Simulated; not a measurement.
# In2Au: phonons with PBEsol

Crystal: In2Au.

```
Au In
1.0
     0.00000    3.25100    3.25100
     3.25100    0.00000    3.25100
     3.25100    3.25100    0.00000
Au In
1 2
Direct
  0.00000 0.00000 0.00000
  0.75000 0.75000 0.75000
  0.25000 0.25000 0.25000
```

```yaml
Program: an electronic-structure code
Task: phonons
Functional: PBEsol
Potentials_or_basis: built-in PAW
Cutoff: "420 eV (not typed: the program's choice for these potentials)"
k_mesh: 5 × 5 × 5
Occupations: fermi-dirac, width 0.05 eV
Spin: no spin polarisation
```

```json
{
 "Band gap on the k mesh": "none (metal or under the smearing width)",
 "Highest phonon frequency at Γ": "127 cm⁻¹"
}
```

Levels at points of the mesh, in eV from the Fermi level:
```tsv
k point	band 21	band 22	band 23	band 24	band 25	band 26
(0.00, 0.00, 0.00)	0.28	3.08	3.08	3.08	3.72	3.72
```

Phonon frequencies in cm⁻¹ (negative: imaginary):
| q point | frequencies |
| --- | --- |
| (0.000, 0.000, 0.000) | 0 0 0 123 123 123 127 127 127 |

Run time: 5.3 s on 2 threads of Intel(R) Xeon(R) Platinum 8375C CPU @ 2.90GHz (Ice Lake), with other jobs on the host, peak memory 0.56 GiB.

 Spin-orbit coupling is left out, which matters for the levels of Au.
